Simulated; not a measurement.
# Te2Mo: freezing in a mode

Aim: for Te2Mo, trace the energy along mode 7.

Computed with an electronic-structure code (DFT PBEsol, scalar-relativistic, plane waves, PAW, unless a step's input says otherwise).

1 further run of the same task is left out (set aside as unsound or not needed).

## 1. Starting point

Symmetry: P6_3/mmc, No. 194, hexagonal system. The conventional cell has a = 3.494 Å, b = 3.494 Å, c = 14.009 Å, α = 90.00°, β = 90.00°, γ = 120.00°. Around Te (site symmetry 3m) lie 3 Mo at 2.71 Å. Mo (site symmetry -6m2) has 6 Te at 2.71 Å as nearest neighbours.

Structure file:

```xyz
6
Lattice="3.4940 0.0000 0.0000 -1.7470 3.0259 0.0000 0.0000 0.0000 14.0085" Properties=species:S:1:pos:R:3 pbc="T T T"
Te    0.0000    2.0173    8.7011
Te    1.7470    1.0086    1.6968
Te    0.0000    2.0173   12.3117
Te    1.7470    1.0086    5.3074
Mo    0.0000    2.0173    3.5021
Mo    1.7470    1.0086   10.5064
```

It is the result of an earlier relaxation at this level (volume 24.68 Å³/atom; gap on the mesh: 0.77 eV).

## 2. Zero of energy

The reference gives a free energy of -37402.7172 eV, pressure 0.00 GPa, largest force 0.000 eV/Å and gap on the mesh 0.77 eV. It was computed beforehand with the settings of the runs below.

## 3. The scan: freezing in a mode

Mode 7 of the phonon run on this cell, counted from the lowest, is frozen in: each atom moves by x times its row below, so x is the largest displacement.

```
atom      ux      uy     uz
 Te1  -0.707  -0.707  0.000
 Te2   0.707   0.707  0.000
 Te3   0.707   0.707  0.000
 Te4  -0.707  -0.707  0.000
 Mo5   0.000   0.000  0.000
 Mo6   0.000   0.000  0.000
```

## 4. x = -0.300 Å

Input file input.yaml:

```yaml
crystal:
  lattice:
    - [3.4939942427, 0.0, 0.0]
    - [-1.7469971213, 3.0258877748, 0.0]
    - [0.0, 0.0, 14.0085389608]
  atoms:
    - { symbol: Te, position: [0.4290995248, 0.7367723844, 0.6211281373] }
    - { symbol: Te, position: [0.5709004752, 0.2632276156, 0.1211281373] }
    - { symbol: Te, position: [0.2375671419, 0.5965609489, 0.8788718627] }
    - { symbol: Te, position: [0.7624328581, 0.4034390511, 0.3788718627] }
    - { symbol: Mo, position: [0.3333333333, 0.6666666667, 0.25] }
    - { symbol: Mo, position: [0.6666666667, 0.3333333333, 0.75] }
basis:
  ecutwfc: 420
kpoints:
  mp_grid: { grid: [12, 12, 2] }
hamiltonian:
  xc: pbesol
scf:
  occupations: { method: gaussian, width: 0.05 }
output:
  forces: true
  stress: true
  eigenvalues: true
```

The run is started by

```bash
dft run input.yaml --threads 2 --pin off --max-ram 5120MiB --backend cpu --events-out ev --progress --plain --runs-dir out
```

## 5. x = 0.225 Å

Input file input.yaml:

```yaml
crystal:
  lattice:
    - [3.4939942427, 0.0, 0.0]
    - [-1.7469971213, 3.0258877748, 0.0]
    - [0.0, 0.0, 14.0085389608]
  atoms:
    - { symbol: Te, position: [0.2615086898, 0.6140873783, 0.6211281373] }
    - { symbol: Te, position: [0.7384913102, 0.3859126217, 0.1211281373] }
    - { symbol: Te, position: [0.4051579769, 0.719245955, 0.8788718627] }
    - { symbol: Te, position: [0.5948420231, 0.280754045, 0.3788718627] }
    - { symbol: Mo, position: [0.3333333333, 0.6666666667, 0.25] }
    - { symbol: Mo, position: [0.6666666667, 0.3333333333, 0.75] }
basis:
  ecutwfc: 420
kpoints:
  mp_grid: { grid: [12, 12, 2] }
hamiltonian:
  xc: pbesol
scf:
  occupations: { method: gaussian, width: 0.05 }
output:
  forces: true
  stress: true
  eigenvalues: true
```

## 6. Point x = -0.150 Å

Input file input.yaml:

```yaml
crystal:
  lattice:
    - [3.4939942427, 0.0, 0.0]
    - [-1.7469971213, 3.0258877748, 0.0]
    - [0.0, 0.0, 14.0085389608]
  atoms:
    - { symbol: Te, position: [0.381216429, 0.7017195256, 0.6211281373] }
    - { symbol: Te, position: [0.618783571, 0.2982804744, 0.1211281373] }
    - { symbol: Te, position: [0.2854502376, 0.6316138078, 0.8788718627] }
    - { symbol: Te, position: [0.7145497624, 0.3683861922, 0.3788718627] }
    - { symbol: Mo, position: [0.3333333333, 0.6666666667, 0.25] }
    - { symbol: Mo, position: [0.6666666667, 0.3333333333, 0.75] }
basis:
  ecutwfc: 420
kpoints:
  mp_grid: { grid: [12, 12, 2] }
hamiltonian:
  xc: pbesol
scf:
  occupations: { method: gaussian, width: 0.05 }
output:
  forces: true
  stress: true
  eigenvalues: true
```

## 7. Point x = 0.075 Å

Input file input.yaml:

```yaml
crystal:
  lattice:
    - [3.4939942427, 0.0, 0.0]
    - [-1.7469971213, 3.0258877748, 0.0]
    - [0.0, 0.0, 14.0085389608]
  atoms:
    - { symbol: Te, position: [0.3093917855, 0.6491402372, 0.6211281373] }
    - { symbol: Te, position: [0.6906082145, 0.3508597628, 0.1211281373] }
    - { symbol: Te, position: [0.3572748812, 0.6841930961, 0.8788718627] }
    - { symbol: Te, position: [0.6427251188, 0.3158069039, 0.3788718627] }
    - { symbol: Mo, position: [0.3333333333, 0.6666666667, 0.25] }
    - { symbol: Mo, position: [0.6666666667, 0.3333333333, 0.75] }
basis:
  ecutwfc: 420
kpoints:
  mp_grid: { grid: [12, 12, 2] }
hamiltonian:
  xc: pbesol
scf:
  occupations: { method: gaussian, width: 0.05 }
output:
  forces: true
  stress: true
  eigenvalues: true
```

(Steps that only read results are left out.)

What does the calculation give? Wanted: harmonic wavenumber of the mode.

As calculated:

```
                                          quantity     value
                   harmonic wavenumber of the mode  117 cm⁻¹
the same from the force at an amplitude of 0.075 Å  117 cm⁻¹
```

**Reading.** The force at the smallest amplitude gives 117 cm⁻¹ against 117 cm⁻¹ from the phonon run, so the curve is close to a parabola there. No sampled point lies below the undisturbed cell. The gap on the mesh stays between 0.50 and 0.77 eV. These runs have no spin-orbit coupling; with Te it would split and shift bands. Layers here are held mostly by dispersion, which this level lacks, so their spacing and the stiffness across them are unreliable there.

**Sources of the measured values.**

Refinement of the X-ray pair distribution function of a ground, Te-flux-grown powder at 300 K gives a = 3.5186 Å and c = 13.9631 Å [11]. The smallest, indirect gap was measured in three ways on crystals grown by chemical vapour transport: 0.83 ± 0.05 eV from the threshold voltages of ionic-liquid-gated flakes at 270 K, 0.88 ± 0.05 eV from the extrapolated optical absorption edge at room temperature, and 0.96 ± 0.02 eV from tunnelling band onsets at 77 K [3]. The errors stand for band tails, the unknown energy of the phonon involved and sample-to-sample scatter, respectively [3]. Cooling widens the gap, which may explain part of the higher tunnelling value. Ellipsometry on exfoliated multilayers places the A exciton at 1.062 eV [10]; this is a bound state, so it lies below the direct quasiparticle gap. At 1550 nm the refractive index is about 4.84 in-plane and 3.3 out-of-plane [10], the latter being harder to determine by this technique. Photoemission from bulk-like flakes at 30–40 K gives a valence-band splitting at K of 252 meV, larger than in the monolayer and bilayer [8]. The splitting contains both spin-orbit and interlayer coupling, so a scalar-relativistic calculation is no match for it. The hole mass fitted at K along Γ–K is 1.56 m₀, about 2.5 times the value calculated in the same paper [8]; it depends on the fit range and should be used with caution.

Room-temperature Raman spectra of commercial crystals show E₂g² at 26.9, E₁g at 119.6 (edge plane only), A₁g at 173.3 and E₂g¹ at 234.0 cm⁻¹ with 632.8 nm excitation [1]. With 488 nm excitation, A₁g is at 174.47 cm⁻¹ and the high-frequency in-plane mode, there labelled E₂g², at 235.80 cm⁻¹ [2]; the two sets thus differ by 1–2 cm⁻¹. Bands at 143.3, 183.4, 201.7 and 207.4 cm⁻¹ are assigned to second-order processes at M [1] and are not zone-centre frequencies. The silent bulk modes B₂g (40.3 cm⁻¹), E₂u (117.2 cm⁻¹) and B₁u (168.9 cm⁻¹) are derived from a force-constant fit to N-layer Raman data [4]. The infrared-active E₁u mode appears at 235 cm⁻¹ in absorption spectra taken under pressure [5]. Resistivity indicates metallization at 15 GPa [6]. Muon spin rotation finds a local field that saturates at 200 mT at low temperature, read as long-range magnetic order below about 40 K [11]. A later study concludes that the host has no intrinsic magnetic order and that the signal comes from a magnetic muonium state [7]; on that reading the field does not describe the undisturbed crystal. In a few-layer film on sapphire with Te:Mo = 1.91, the Mo 3d₅/₂ and 3d₃/₂ binding energies are 227.8 and 230.9 eV, and those of Te 3d₅/₂ and 3d₃/₂ are 572.4 and 582.8 eV [9]. The separation of the two 3d₅/₂ levels, 344.7 eV [9], does not depend on the energy reference and is the safer quantity to compare.

Sources

[1] "Polarization analysis of first- and second-order Raman scattering from MoTe$_2$ single crystal" (2016, arXiv:1612.06218)
[2] "MBE growth of 2H-MoTe2 and 1T'-MoTe2 on 3D substrates" (2017, arXiv:1705.00651)
[3] "Surface transport and band gap structure of exfoliated 2H-MoTe$_2$ crystals" (2014, arXiv:1407.1219)
[4] "Unified description of the optical phonon modes in $N$-layer MoTe$_2$" (2015, arXiv:1509.02823)
[5] "Broadband infrared study of pressure-tunable Fano resonance and metallization transition in 2H-MoTe2" (2022, doi:10.1038/s41598-022-22089-0)
[6] "Superconductivity in Weyl Semimetal Candidate MoTe2" (2015, arXiv:1508.03502)
[7] "Hydrogen-impurity induced unconventional magnetism in semiconducting molybdenum ditelluride" (2022, arXiv:2206.03051)
[8] "Direct Measurement of the Electronic Structure and band gap nature of atomic-layer-thick 2H-MoTe2" (2020, arXiv:2001.05894)
[9] "Structural and Electrical Properties of MoTe$_2$ and MoSe$_2$ Grown by Molecular Beam Epitaxy" (2016, arXiv:1603.02656)
[10] "Optical Constants of Several Multilayer Transition Metal Dichalcogenides Measured by Spectroscopic Ellipsometry in the 300–1700 nm Range: High Index, Anisotropy, and Hyperbolicity" (2022, doi:10.1021/acsphotonics.2c00433)
[11] "Magnetism in Semiconducting Molybdenum Dichalcogenides" (2017, arXiv:1711.05392)

Cost: 6 of the runs behind this (inputs of 6 atoms) needed 29 s to 1.7 min of wall time each (median 97 s), on 2 threads of Intel Xeon at 2.5 GHz (Skylake/Cascade Lake). The machines were shared with other jobs. The program was a development build.
